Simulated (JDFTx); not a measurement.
AlP: band structure with PBE

**The experiment to reproduce.**

A printed reference work, data compilation reports, for a bulk crystal of AlP at 4.2 K: band gap 2.505 eV (indirect).

AlP:

```
CELL_PARAMETERS angstrom
0.00000 2.72550 2.72550
2.72550 0.00000 2.72550
2.72550 2.72550 0.00000
ATOMIC_POSITIONS crystal
P 0.75000 0.75000 0.75000
Al 0.00000 0.00000 0.00000
```

```json
{
 "Program": "JDFTx 1.7.0 (patched build)",
 "Task": "band structure",
 "Functional": "PBE",
 "Potentials or basis": "PseudoDojo-SR-PBE-0.5-standard",
 "Cutoff": "599 eV",
 "Density cutoff": "4789 eV",
 "k mesh": "8 × 8 × 8",
 "Occupations": "fermi-dirac, width 0.05 eV",
 "Spin": "no spin polarisation",
 "Band ratio of the Davidson solver": "1.3",
 "Bands": "9",
 "Density cutoff over wavefunction cutoff": "8",
 "Max SCF steps": "30",
 "SCF threshold on the energy": "1e-06 Ha",
 "Solver of the electrons": "minimize",
 "Further solve for the empty bands": "no",
 "Start": "density of an earlier self-consistent run, held fixed",
 "Path": "G-X-W-K-G-L-U-W-L-K-U-X"
}
```

```
Band gap along the path : 1.57 eV, indirect (least direct gap 3.33 eV)
```

Levels at the corners of the path, in eV from the valence-band top:
```csv
point,band 1,band 2,band 3,band 4,band 5,band 6
Γ,-11.54,0.00,0.00,0.00,3.33,4.57
X,-9.18,-5.32,-2.11,-2.11,1.57,2.47
W,-9.13,-4.93,-3.19,-2.83,4.32,5.96
K,-9.21,-5.04,-3.44,-1.74,2.43,5.12
Γ,-11.54,0.00,0.00,0.00,3.33,4.57
L,-9.85,-5.55,-0.77,-0.77,2.83,4.82
U,-9.21,-5.04,-3.44,-1.74,2.43,5.12
W,-9.13,-4.93,-3.19,-2.83,4.32,5.96
L,-9.85,-5.55,-0.77,-0.77,2.83,4.82
K,-9.21,-5.04,-3.44,-1.74,2.43,5.12
U,-9.21,-5.04,-3.44,-1.74,2.43,5.12
X,-9.18,-5.32,-2.11,-2.11,1.57,2.47
```

It took 11 s on 1 thread of Arm Neoverse V1, with other jobs on the host, peak memory 0.09 GiB.

Measured gap of AlP: 2.505 eV (indirect; 4.2 K; a printed reference work, data compilation). This calculation gives 1.57 eV (-0.94 eV). The value is that of PBE, without temperature or zero-point motion. Semilocal functionals fall short of measured gaps as a rule.
